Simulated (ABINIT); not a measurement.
Wanted: the native input for an ABINIT 10.8.3 (patched build) run.

```yaml
Task: equation of state
Functional: LDA
Potentials_or_basis: JTH PAW LDA v2.0
Cutoff: 544 eV
k_mesh: 10 × 10 × 10
Occupations: fermi-dirac, width 0.05 eV
Spin: no spin polarisation
Fine-grid_cutoff: 1088.46 eV
```

Crystal: NbC (Niobocarbide).

```
CELL_PARAMETERS angstrom
0.00000 2.23455 2.23455
2.23455 0.00000 2.23455
2.23455 2.23455 0.00000
ATOMIC_POSITIONS crystal
Nb 0.00000 0.00000 0.00000
C 0.50000 0.50000 0.50000
```

One way to write it, as run:

run.abi

```
# Datasets: one volume each
ndtset 7
getwfk -1
scalecart1 3*0.9795861087
scalecart2 3*0.9864848297
scalecart3 3*0.9932883884
scalecart4 3*1.0000000000
scalecart5 3*1.0066227096
scalecart6 3*1.0131594038
scalecart7 3*1.0196128224

# Pseudopotentials
pp_dirpath "./"
pseudos "Nb.LDA_PW-JTH.xml, C.LDA_PW-JTH.xml"

# Structure
acell 3*1.0 Angstrom
rprim
     0.0000000000     2.2345500000     2.2345500000
     2.2345500000     0.0000000000     2.2345500000
     2.2345500000     2.2345500000     0.0000000000
ntypat 2
znucl 41 6
natom 2
typat 1 2
xred
     0.0000000000     0.0000000000     0.0000000000
     0.5000000000     0.5000000000     0.5000000000

# Plane-wave basis
ecut 20.0
pawecutdg 40.0

# k points
kptopt 1
ngkpt 10 10 10
nshiftk 1
shiftk 0.0 0.0 0.0

# Exchange and correlation
ixc 7

# Bands and occupations
nband 13
occopt 3
tsmear 0.00183747

# SCF cycle
nstep 100
tolvrs 1.0e-9

# Output
iomode 3
prtwf 1
prtden 0
prteig 0
prtebands 0
enunit 1
```

Potentials or basis: JTH PAW LDA v2.0.

Run with:

```bash
$ abinit run.abi > log 2>&1
```

It gave:

- Equilibrium volume: 10.83 Å³/atom
- Bulk modulus: 334 GPa
- Pressure derivative of the bulk modulus: 4.3

Caveat: pressures at fixed basis lie under the slope of the energies.

Wall time 79 s on 1 thread of Arm Neoverse V1, with other jobs on the host, peak memory 0.15 GiB.
